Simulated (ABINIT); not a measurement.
# ZnO (zincite) (P1) in ABINIT: convergence with pawecutdg

Aim: find how far pawecutdg must go before the results for ZnO (zincite) settle, at LDA. This setting moves, with any that are tied to it; all else stays.

Everything below comes from runs of ABINIT 10.8.3 (patched build). Logs are shortened: lines on timing, memory, paths and dates and some standing lists are left out, and cuts for length are marked. The log counts tension as positive stress, the text compression.

### Step 1. The cell of the first run

The typed cell holds 4 atoms: a = 3.249 Å, b = 3.249 Å, c = 5.206 Å, α = 90.00°, β = 90.00°, γ = 120.00°.

The cell isn't the ideal one: atoms moved at random, drawn with an rms of 0.05 Å.

### Step 2. With pawecutdg 23.7

Input file run.abi:

```
# Pseudopotentials
pp_dirpath "./"
pseudos "Zn.LDA_PW-JTH.xml, O.LDA_PW-JTH.xml"

# Structure
acell 3*1.0
rprim
     6.1403022146     0.0000000000     0.0000000000
    -3.0701511073     5.3176577047     0.0000000000
     0.0000000000     0.0000000000     9.8373642945
ntypat 2
znucl 30 8
natom 4
typat 1 1 2 2
xcart
     1.6210911338     0.9604547007    -0.0397976453
    -0.0209856557     1.8335549187     2.6765673394
    -0.0213771973     1.9037778713     4.6220240841
     1.6670493461     0.9430361443     2.0034847829 Angstrom
chkprim 0
chksymtnons 0
tolsym 1.0e-6

# Plane-wave basis
ecut 23.0
pawecutdg 23.7

# k points
kptopt 1
ngkpt 6 6 4
nshiftk 1
shiftk 0.0 0.0 0.0

# Exchange and correlation
ixc 7

# Bands and occupations
nband 22
occopt 4
tsmear 0.00367493

# SCF cycle
nstep 100
tolvrs 1.0e-9

# Output
iomode 3
prtwf 0
prtden 0
prteig 0
prtebands 0
enunit 1
prtvol 2
```

Potentials or basis: JTH PAW LDA v2.0.

Started as:

```bash
$ abinit run.abi > log 2>&1
```

run.abo:

```text
.Version 10.8.3 of ABINIT
 Symmetries : space group P1 (#  1); Bravais aP (primitive triclinic)
================================================================================
 Values of the parameters that define the memory need of the present run
     intxc =       0    ionmov =       0      iscf =      17    lmnmax =      18
     lnmax =       6     mgfft =      45  mpssoang =       3    mqgrid =    3001
     natom =       4  nloc_mem =       2    nspden =       1   nspinor =       1
    nsppol =       1      nsym =       1    n1xccc =       1    ntypat =       2
    occopt =       4   xclevel =       1
       mpw =        1713          nfft =       40500          nkpt =          76
 PAW method is used; the additional fine FFT grid is defined by:
   mgfftf=        45    nfftf =     40500
================================================================================
================================================================================

--------------------------------------------------------------------------------
------------- Echo of variables that govern the present computation ------------
--------------------------------------------------------------------------------
 -outvars: echo values of preprocessed input variables --------
            acell      1.0000000000E+00  1.0000000000E+00  1.0000000000E+00 Bohr
              amu      6.53900000E+01  1.59994000E+01
          chkprim           0
      chksymtnons           0
             ecut      2.30000000E+01 Hartree
           enunit           1
              ixc           7
         kptrlatt        6    0    0      0    6    0      0    0    4
          kptrlen      3.68418133E+01
            natom           4
            nband          22
            ngfft          30      30      45
          ngfftdg          30      30      45
             nkpt          76
            nstep         100
             nsym           1
           ntypat           2
           occopt           4
        pawecutdg      2.37000000E+01 Hartree
           prtden           0
        prtebands           0
           prteig           0
           prtvol           2
            prtwf           0
            rprim      6.1403022146E+00  0.0000000000E+00  0.0000000000E+00
                      -3.0701511073E+00  5.3176577047E+00  0.0000000000E+00
                       0.0000000000E+00  0.0000000000E+00  9.8373642945E+00
          spgroup           1
           tolsym      1.00000000E-06
           tolvrs      1.00000000E-09
           tsmear      3.67493000E-03 Hartree
            typat      1  1  2  2
           useylm           1
           xangst      1.6210911338E+00  9.6045470070E-01 -3.9797645300E-02
                      -2.0985655700E-02  1.8335549187E+00  2.6765673394E+00
                      -2.1377197300E-02  1.9037778713E+00  4.6220240841E+00
                       1.6670493461E+00  9.4303614430E-01  2.0034847829E+00
            xcart      3.0634182680E+00  1.8149963407E+00 -7.5206650073E-02
[... 793 lines left out ...]
 -11.49333  -10.81130   -0.56065   -0.25512    0.31741    0.44644    0.60316    0.73537
   1.28502    1.41891    1.47322    1.55136    1.85372    2.12327    4.01382    4.39500
   4.55260    4.67546   11.32365   11.34433   13.96581   14.28081
 kpt#  74, nband= 22, wtk=  0.01389, kpt=  0.1667  0.5000  0.5000 (reduced coord)
 -11.49661  -10.81306   -0.38316   -0.18115    0.23369    0.40125    0.52380    0.68252
   1.25503    1.36893    1.49848    1.58025    2.16254    2.38776    3.51271    3.99031
   4.48915    4.69526   11.76392   12.03496   14.14253   14.49981
 kpt#  75, nband= 22, wtk=  0.01389, kpt=  0.3333  0.5000  0.5000 (reduced coord)
 -11.49828  -10.81190   -0.40234   -0.17977    0.21433    0.43011    0.53839    0.67873
   1.26272    1.36574    1.49434    1.58004    2.19040    2.39374    3.51868    3.95181
   4.48879    4.66622   11.82263   12.10160   14.07180   14.42029
 kpt#  76, nband= 22, wtk=  0.00694, kpt=  0.5000  0.5000  0.5000 (reduced coord)
 -11.49668  -10.80898   -0.58181   -0.25892    0.27272    0.49801    0.61957    0.74011
   1.28576    1.41083    1.47723    1.55077    1.89264    2.14540    4.04956    4.32934
   4.50693    4.63576   11.41539   11.45699   13.84746   14.15952
 Total charge density [el/Bohr^3]
)     Maximum=    1.9460E+00  at reduced coord.    0.6667    0.3333    0.0000
)Next maximum=    1.9426E+00  at reduced coord.    0.3333    0.6667    0.5111
)     Minimum=    3.2862E-03  at reduced coord.    0.0000    0.0000    0.2000
)Next minimum=    3.3159E-03  at reduced coord.    0.0000    0.0000    0.2222
   Integrated=    3.6000E+01

--- !EnergyTerms
iteration_state     : {dtset: 1, }
comment             : Components of total free energy in Hartree
kinetic             :  2.83536686359353E+01
hartree             :  4.03879269977038E+01
xc                  : -9.24402526481246E+00
Ewald energy        : -1.08733037699993E+02
psp_core            :  2.66397992596418E+00
local_psp           : -1.49072685068176E+02
PAW spherical_terms :  3.42479114953821E+01
internal            : -1.61396260977997E+02
'-kT*entropy'       :  2.52565875030771E-05
total_energy        : -1.61396235721409E+02
total_energy_eV     : -4.39181530886266E+03
...

--- !EnergyTermsDC
iteration_state     : {dtset: 1, }
comment             : '"Double-counting" decomposition of free energy'
band_energy         :  5.06689265182507E-01
Ewald energy        : -1.08733037699993E+02
psp_core            :  2.66397992596418E+00
xc_dc               : -3.78277336676114E+01
PAW spherical_terms : -1.80061643536340E+01
internal            : -1.61396266530092E+02
'-kT*entropy'       :  2.52565875030771E-05
total_energy_dc     : -1.61396241273505E+02
total_energy_dc_eV  : -4.39181545994287E+03
...

--- !EnergyTermsWithPAWCore
iteration_state     : {dtset: 1, }
comment             : 'Components of total free energy, including PAW core contributions'
Total energy        : -3.73646743401304E+03
Total energy DC     : -3.73646743956514E+03
Total energy (eV)   : -1.01674458542458E+05
Total energy DC (eV): -1.01674458693539E+05
...

 Cartesian components of stress tensor (hartree/bohr^3)
  sigma(1 1)=  2.27922281E-04  sigma(3 2)= -2.29690974E-05
  sigma(2 2)=  2.68866435E-04  sigma(3 1)= -2.24863113E-05
  sigma(3 3)=  2.42650068E-04  sigma(2 1)= -6.18157612E-05

-Cartesian components of stress tensor (GPa)         [Pressure= -7.2517E+00 GPa]
- sigma(1 1)=  6.70570503E+00  sigma(3 2)= -6.75774177E-01
- sigma(2 2)=  7.91032362E+00  sigma(3 1)= -6.61570119E-01
- sigma(3 3)=  7.13901146E+00  sigma(2 1)= -1.81868248E+00

== END DATASET(S) ==============================================================
================================================================================

 -outvars: echo values of variables after computation  --------
            acell      1.0000000000E+00  1.0000000000E+00  1.0000000000E+00 Bohr
           etotal     -1.6139624127E+02
            fcart     -2.2825256800E-03  7.6254046833E-05  1.6262115163E-02
                       8.5157774281E-03  6.0843365910E-03 -1.4581084849E-02
                       3.5482151753E-03 -9.6960003481E-04 -5.7849177179E-04
                      -9.7814669233E-03 -5.1909906031E-03 -1.1025385422E-03
            rprim      6.1403022146E+00  0.0000000000E+00  0.0000000000E+00
                      -3.0701511073E+00  5.3176577047E+00  0.0000000000E+00
                       0.0000000000E+00  0.0000000000E+00  9.8373642945E+00
           strten      2.2792228128E-04  2.6886643503E-04  2.4265006761E-04
                      -2.2969097406E-05 -2.2486311309E-05 -6.1815761153E-05
           xangst      1.6210911338E+00  9.6045470070E-01 -3.9797645300E-02
                      -2.0985655700E-02  1.8335549187E+00  2.6765673394E+00
                      -2.1377197300E-02  1.9037778713E+00  4.6220240841E+00
                       1.6670493461E+00  9.4303614430E-01  2.0034847829E+00
             xred      6.6956100045E-01  3.4131500022E-01 -7.6450000042E-03
                       3.1933500022E-01  6.5158700044E-01  5.1416000034E-01
                       3.3169200024E-01  6.7654200046E-01  8.8787600061E-01
                       6.8061000045E-01  3.3512500024E-01  3.8486300027E-01
 Calculation completed.
```

Wall time 4.1 min (1 thread of Arm Neoverse V2, shared host); peak memory 0.15 GiB.

What came out:

```
Free energy            : -4391.8155 eV
Pressure               : -7.3 GPa
Largest force          : 0.923 eV/Å
Band gap on the k mesh : 0.69 eV, direct
```

### Step 3. With pawecutdg 27.6

run.abi: that of step 2 with these lines changed.

```diff
@@ -25,3 +25,3 @@
 ecut 23.0
-pawecutdg 23.7
+pawecutdg 27.6
```

Potentials or basis: JTH PAW LDA v2.0.

Started as:

```bash
$ abinit run.abi > log 2>&1
```

Wall time 3.5 min (1 thread of Arm Neoverse V2, shared host); peak memory 0.15 GiB.

It converged, with:

| Item | Value |
| --- | --- |
| Free energy | -4391.8166 eV |
| Pressure | -7.2 GPa |
| Largest force | 0.920 eV/Å |
| Band gap on the k mesh | 0.69 eV, direct |

### Step 4. With pawecutdg 34.5

run.abi: that of step 3 with these lines changed.

```diff
@@ -25,3 +25,3 @@
 ecut 23.0
-pawecutdg 27.6
+pawecutdg 34.5
```

Started as:

```bash
$ abinit run.abi > log 2>&1
```

Wall time 3.5 min (1 thread of Arm Neoverse V2, shared host); peak memory 0.16 GiB.

Results (log left out):

```yaml
Free_energy: -4391.8168 eV
Pressure: -7.2 GPa
Largest_force: 0.917 eV/Å
Band_gap_on_the_k_mesh: 0.69 eV, direct
```

### Step 5. With pawecutdg 41.4

run.abi: that of step 4 with these lines changed.

```diff
@@ -25,3 +25,3 @@
 ecut 23.0
-pawecutdg 34.5
+pawecutdg 41.4
```

Started as:

```bash
$ abinit run.abi > log 2>&1
```

Run time: 3.7 min. Hardware: 1 thread of Arm Neoverse V2, shared host; peak memory 0.16 GiB.

The run converged. Its results:

* Free energy: -4391.8172 eV
* Pressure: -7.2 GPa
* Largest force: 0.919 eV/Å
* Band gap on the k mesh: 0.69 eV, direct

### Step 6. With pawecutdg 50.6

run.abi: that of step 5 with these lines changed.

```diff
@@ -25,3 +25,3 @@
 ecut 23.0
-pawecutdg 41.4
+pawecutdg 50.6
```

Potentials or basis: JTH PAW LDA v2.0.

Started as:

```bash
$ abinit run.abi > log 2>&1
```

Wall time 3.6 min (1 thread of Arm Neoverse V2, shared host); peak memory 0.16 GiB.

The run converged. Its results:

```yaml
Free_energy: -4391.8174 eV
Pressure: -7.2 GPa
Largest_force: 0.918 eV/Å
Band_gap_on_the_k_mesh: 0.69 eV, direct
```

### Step 7. With pawecutdg 62.1

run.abi: that of step 6 with these lines changed.

```diff
@@ -25,3 +25,3 @@
 ecut 23.0
-pawecutdg 50.6
+pawecutdg 62.1
```

Started as:

```bash
$ abinit run.abi > log 2>&1
```

It took 3.6 min on 1 thread of Arm Neoverse V2, shared host; peak memory 0.18 GiB.

It converged, with:

* Free energy: -4391.8173 eV
* Pressure: -7.2 GPa
* Largest force: 0.916 eV/Å
* Band gap on the k mesh: 0.69 eV, direct

### Step 8. With pawecutdg 75.9

run.abi: that of step 7 with these lines changed.

```diff
@@ -25,3 +25,3 @@
 ecut 23.0
-pawecutdg 62.1
+pawecutdg 75.9
```

Started as:

```bash
$ abinit run.abi > log 2>&1
```

Wall time 3.8 min (1 thread of Arm Neoverse V2, shared host); peak memory 0.19 GiB.

Results (log left out):

* Free energy: -4391.8173 eV
* Pressure: -7.2 GPa
* Largest force: 0.916 eV/Å
* Band gap on the k mesh: 0.69 eV, direct

### Step 9. Result

| pawecutdg | energy less the tightest run (meV/atom) | largest force (eV/Å) | SCF cycles | CPU time (s) | peak memory (GiB) |
| --- | --- | --- | --- | --- | --- |
| 23.7 | 0.47 | 0.923 | 39 | 240 | 0.15 |
| 27.6 | 0.18 | 0.920 | 34 | 210 | 0.15 |
| 34.5 | 0.13 | 0.917 | 34 | 210 | 0.16 |
| 41.4 | 0.04 | 0.919 | 35 | 220 | 0.16 |
| 50.6 | -0.02 | 0.918 | 34 | 220 | 0.16 |
| 62.1 | 0.00 | 0.916 | 34 | 220 | 0.18 |
| 75.9 | 0.00 | 0.916 | 36 | 230 | 0.19 |

Against the tightest run, the energy stays within 1 meV/atom from 23.7 on; the largest force stays within 0.005 eV/Å from 27.6 on. The tightest run that finished is the yardstick and may itself not be fully converged.

Caveats: the atomic spheres overlap.
